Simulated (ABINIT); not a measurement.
LaMg:

```
La Mg
1.0
     3.96500    0.00000    0.00000
     0.00000    3.96500    0.00000
     0.00000    0.00000    3.96500
La Mg
1 1
Direct
  0.50000 0.50000 0.50000
  0.00000 0.00000 0.00000
```

- Program: ABINIT 10.8.3 (patched build)
- Task: relaxation of cell and atoms
- Functional: LDA
- Potentials or basis: JTH PAW LDA v2.0
- Cutoff: 544 eV
- k mesh: 5 × 5 × 5
- Occupations: fermi-dirac, width 0.05 eV
- Spin: no spin polarisation

At the start: pressure -2.8 GPa; volume 31.17 Å³/atom.

Task: Where does the relaxation end?

Result: Over 5 steps the energy falls by 22.2 meV/atom and the volume is 28.74 Å³/atom (-7.8 %); space group Pm-3m (No. 221, to 0.05 Å).

Step by step:
| step | energy change (eV) | largest force (eV/Å) | pressure (GPa) | volume (Å³) |
| --- | --- | --- | --- | --- |
| 1 | 0.0000 | 0.0000 | -2.78 | 62.33 |
| 2 | -0.0087 | 0.0000 | -2.52 | 61.81 |
| 3 | -0.0443 | 0.0000 | 0.19 | 57.20 |
| 4 | -0.0445 | 0.0000 | -0.01 | 57.50 |
| 5 | -0.0445 | 0.0000 | 0.00 | 57.48 |

Final structure:
```
La Mg
1.0
     3.85929    0.00000    0.00000
     0.00000    3.85929    0.00000
     0.00000    0.00000    3.85929
La Mg
1 1
Direct
  0.50000 0.50000 0.50000
  0.00000 0.00000 0.00000
```

Timing: the LDA cell relaxation behind this (2 atoms in its input) took 61 s on one thread of Arm Neoverse V1. The command was `abinit run.abi > log 2>&1`. The host was shared with other jobs.
